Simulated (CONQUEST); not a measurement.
Runs of CONQUEST 1.3 on LuAs. The structure is cubic, space group Fm-3m (No. 225). The conventional cell has a = 5.676 Å, b = 5.676 Å, c = 5.676 Å, α = 90.00°, β = 90.00°, γ = 90.00°. Lu (site symmetry m-3m) is surrounded by 6 As at 2.84 Å. Around As (site symmetry m-3m) lie 6 Lu at 2.84 Å. The cell is a database's computed one.

```tsv
k mesh	gap on the mesh (eV)	pressure (GPa)
8 × 8 × 6	none	1.1
5 × 5 × 4	none	(a)
6 × 6 × 4	none	1.0
7 × 7 × 5	none	1.1
```

Alike in all rows: task single point; level PBE; potentials or basis PseudoDojo NC PBE, SZP, grid cutoff 120 Ha; no spin polarisation; cell as given; smearing fermi-dirac 0.05 eV.

Q: Estimate the missing entries.

A: (a) 0.9.

Caveats: the atomic basis is small; the basis of atomic orbitals isn't converged, which shifts pressures, moduli and gaps; the run breaks the cell's symmetry a little; the box holds several primitive cells, so bands are folded and the points are those of the box's own zone (some runs).

A k mesh can miss the band edges, and the runs leave out spin-orbit coupling on As, Lu.

A gap of «none» marks a metal or a gap under the smearing width.

Time and hardware: 4 timed runs behind this (PBE single point) took 40 to 67 s of wall time each, on one thread of Intel Xeon Platinum 8488C (Sapphire Rapids). Launch command: `OMP_NUM_THREADS=1 Conquest`. The hosts were shared with other jobs.
